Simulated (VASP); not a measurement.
Write the native input for VASP 6.6.1 that does the following.

- Task: single point
- Functional: PBE
- Potentials or basis: VASP PAW PBE potentials, release 64 (Ta_pv, P)
- Cutoff: 520 eV
- k mesh: 11 × 11 × 11
- Occupations: gaussian, width 0.012 eV
- Spin: no spin polarisation
- Further INCAR settings: ALGO = Fast; EDIFF = 1e-06

The structure of TaP lies in POSCAR:

```
TaP
1.0
   -1.6624996000      1.6624996000      5.7006965200
    1.6624996000     -1.6624996000      5.7006965200
    1.6624996000      1.6624996000     -5.7006965200
Ta P
2 2
Direct
    0.7495844200      0.7495844200      0.0000000000
    0.4995844200      0.9995844200      0.5000000000
    0.1664175700      0.1664175700      0.0000000000
    0.9164175700      0.4164175700      0.5000000000
```

The cell is a database's computed one.

These files were run (other wordings do the same):

INCAR

```
PREC = Accurate
ENCUT = 520
EDIFF = 1E-6
ISMEAR = 0
SIGMA = 0.012
LREAL = F
LASPH = T
NELM = 60
ALGO = Fast
ISIF = 2
LWAVE = F
LCHARG = F
GGA = PE
```

KPOINTS

```
regular mesh
0
Gamma
  11 11 11
```

Potentials or basis: VASP PAW PBE potentials, release 64 (Ta_pv, P).

Launch:

```sh
$ cat potpaw_PBE.64/Ta_pv/POTCAR potpaw_PBE.64/P/POTCAR > POTCAR
$ mpirun -np 1 vasp_std > vasp.out
```

It gave:

* Pressure: 1.8 GPa
* Largest force: 0.013 eV/Å
* Band gap on the k mesh: none (metal or under the smearing width)

Wall time 19 min on 1 thread of Intel(R) Xeon(R) Platinum 8488C (Sapphire Rapids), with other jobs on the host, peak memory 0.43 GiB.
